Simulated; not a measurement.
## PH6NO2 — ¹⁷O NMR of the central transition

Cell: a Materials Project structure (computed, not necessarily an observed phase).

Space group Cmme (No. 67); a = 7.6304, b = 11.6051, c = 4.0496 Å.

| site | Wyckoff | site symmetry | x | y | z |
| --- | --- | --- | --- | --- | --- |
| H1 | 16o | 1 | 0.1698 | 0.9478 | 0.3529 |
| H5 | 8n | .m. | 0.3551 | 0.7500 | 0.2579 |
| P | 4g | mm2 | 0.5000 | 0.7500 | 0.0375 |
| N | 4b | 222 | 0.2500 | 0.0000 | 0.5000 |
| O | 8m | m.. | 0.5000 | 0.6364 | 0.8475 |

One atom of each set is listed; the run and its k-mesh use a cell of 20 atoms with edges of 6.94, 6.94, 4.05 Å.

Computed with an electronic-structure code: DFT, PBE, plane waves and PAW, scalar-relativistic, 420 eV cutoff, Γ-centred 5×5×8 k-points, Fermi–Dirac smearing 0.05 eV.

¹⁷O has I = 5/2 and Q = -25.58 mb (Pyykkö 2018); at 9.4 T its Larmor frequency is ν₀ = 54.3 MHz. Only the quadrupole interaction is simulated: positions count from each site's isotropic chemical shift, and J coupling is left out, as are shift anisotropy and dipolar coupling, which fast spinning averages.

(1) Simulate the second-order pattern (fast magic-angle spinning, Gaussian broadening 0.2 kHz) of site O (1 P at 1.53 Å; also 2 H at 1.81 Å).

## Answers

(1) The calculation gives C_Q = -4.97 MHz and η = 0.02, so ν_Q = 0.745 MHz and the centre of gravity lies at -50.3 ppm (-2.73 kHz).

offset (kHz), height and a bar:
```
   -7.060          0 
   -6.779          3 #
   -6.499          5 ##
   -6.218          5 ##
   -5.937          6 ##
   -5.657          6 ##
   -5.376          6 ##
   -5.095          6 ##
   -4.815          7 ##
   -4.534          9 ###
   -4.253         74 ######################
   -3.973         64 ###################
   -3.692         47 ##############
   -3.411         42 ############
   -3.131         39 ############
   -2.850         38 ############
   -2.569         39 ############
   -2.289         40 ############
   -2.008         43 #############
   -1.727         48 ###############
   -1.447         60 ##################
   -1.166        100 ##############################
   -0.885         55 #################
   -0.605          0
```

At O V_zz points along its bond to P (within 1°).

Timing: the run behind this (20 atoms in its input) took 31 s of wall time on one thread of Intel Xeon Platinum 8259CL (Skylake/Cascade Lake). The command was `dft run input.yaml --threads 1 --pin off --max-ram 2560MiB --backend cpu --events-out ev --progress --plain --runs-dir out`. The host was shared, so the time is rough. The program was a development build.
